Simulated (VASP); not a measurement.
Runs of VASP 6.6.1 on SiO2 (Quartz). It takes space group P3_121 (No. 152, trigonal). The conventional cell has a = 4.908 Å, b = 4.908 Å, c = 5.425 Å, α = 90.00°, β = 90.00°, γ = 120.00°. Si (site symmetry 2) has 4 O at 1.62 to 1.63 Å as nearest neighbours. O (site symmetry 1) is surrounded by 2 Si at 1.62 to 1.63 Å. 

```csv
task,cell,gap on the mesh (eV),pressure (GPa),largest force (eV/Å)
relaxation of cell and atoms,relaxed,5.84,0.0,-
relaxation of shape and atoms at fixed volume,atoms relaxed at fixed volume from: a relaxed cell with its volume scaled by 1.04,5.74,-1.4,0.01
relaxation of shape and atoms at fixed volume,atoms relaxed at fixed volume,5.84,0.0,-
relaxation of shape and atoms at fixed volume,atoms relaxed at fixed volume from: a relaxed cell with its volume scaled by 0.94,6.03,2.9,0.01
relaxation of shape and atoms at fixed volume,atoms relaxed at fixed volume from: a relaxed cell with its volume scaled by 1.06,(b),-1.9,0.01
relaxation of shape and atoms at fixed volume,atoms relaxed at fixed volume from: a relaxed cell with its volume scaled by 0.98,5.90,0.8,0.01
relaxation of shape and atoms at fixed volume,atoms relaxed at fixed volume from: a relaxed cell with its volume scaled by 0.96,5.97,1.9,0.01
relaxation of shape and atoms at fixed volume,atoms relaxed at fixed volume from: a relaxed cell with its volume scaled by 1.02,(a),-0.8,0.01
```

Alike in all rows: level PBE+D3(BJ); potentials or basis VASP PAW PBE potentials, release 64 (Si, O); no spin polarisation; k mesh 6 × 6 × 5; cutoff (eV) 600; smearing gaussian 0.03 eV.

Problem. Estimate the missing entries.

Solution. (a) 5.79; (b) 5.69.

Caveats: an odd mesh through Γ misses points on the zone boundary, where band edges often lie; the relaxation stopped at its first step, so nothing moved (some runs).

Wall times with 9 atoms in the input: PBE+D3(BJ) cell relaxation, 91 s; PBE+D3(BJ) relaxation (7 runs), 31 s to 5.5 min each. They ran on 4 MPI ranks of Intel Xeon Platinum 8259CL (Skylake/Cascade Lake). Launch command: `mpirun -np 4 vasp_std > vasp.out`. Each time covers all that its run computed. The hosts were shared, so the times are rough.
